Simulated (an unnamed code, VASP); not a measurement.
# One calculation of HfS, two programs

The input INCAR:

```
PREC     = Accurate       # precision mode
ENCUT    = 520            # plane-wave cutoff, eV
EDIFF    = 1E-7           # SCF threshold, eV
ISMEAR   = 0              # smearing method
SIGMA    = 0.15           # smearing width, eV
LREAL    = F              # projectors in reciprocal space
LASPH    = T              # aspherical terms in the spheres
NELM     = 100            # most SCF steps
ALGO     = Fast           # electronic algorithm
ISIF     = 2              # what is computed and relaxed
LWAVE    = F              # write WAVECAR
LCHARG   = T              # write CHGCAR
GGA      = PS             # functional
LELF     = T              # ELF
LVHAR    = T            
NBANDS   = 15             # bands
```

KPOINTS

```
Automatic mesh
0
Gamma
  18 18 16
```

POSCAR

```
HfS
1.0
    3.1855913976      0.0000000000      0.0000000000
   -1.5927956988      2.7588030764      0.0000000000
    0.0000000000      0.0000000000      3.8724415079
Hf S
1 1
Direct
    0.0000000000      0.0000000000      0.0000000000
    0.6666666667      0.3333333333      0.5000000000
```

Input for the unnamed code:

```yaml
crystal:
  lattice:
    - [3.1855913976, 0.0, 0.0]
    - [-1.5927956988, 2.7588030764, 0.0]
    - [0.0, 0.0, 3.8724415079]
  atoms:
    - { symbol: Hf, position: [0.0, 0.0, 0.0] }
    - { symbol: S, position: [0.6666666667, 0.3333333333, 0.5] }
basis:
  ecutwfc: 420
kpoints:
  mp_grid: { grid: [18, 18, 16] }
hamiltonian:
  xc: pbesol
scf:
  occupations: { method: gaussian, width: 0.15 }
output:
  forces: true
  stress: true
  eigenvalues: true
```

Alike in both runs: task single point; functional PBEsol; k mesh 18 × 18 × 16; occupations gaussian, width 0.15 eV; no spin polarisation.

|  | VASP | unnamed code |
| --- | --- | --- |
| version | VASP 6.6.1 | unnamed code |
| potentials or method | VASP PAW PBE potentials, release 64 (Hf_pv, S) | scalar-relativistic, plane waves, PAW |
| plane-wave cutoff (eV) | 520 | 420 |
| valence electrons in the cell | 16 | 32 |

```tsv
	VASP	unnamed code	unnamed code less VASP
gap on the k mesh at the Fermi level (eV)	none	none	-
pressure (GPa)	-4.6	-4.0	+0.61
largest component of the traceless stress (GPa)	21.15	21.12	-0.024
```

A gap of «none» marks a metal or a gap that the smearing closes. With one functional, cell and mesh, what is left measures potentials, basis and numerics. The two sets of potentials don't hold the same shells in valence.

Caveats: the PAW data sets were made with another functional, which shifts forces and pressure a little (VASP). Spin-orbit coupling is left out, which matters for the levels of Hf.

Run times:

- unnamed code: 21 s of wall time on 1 thread (processor not recorded), started by `dft run input.yaml --threads 1 --pin off --max-ram 1228MiB --backend cpu --events-out ev --progress --plain --runs-dir out`.

Each run was timed once on a shared host, so it is rough. A run may also have computed things that aren't shown. The unnamed code was a development build.
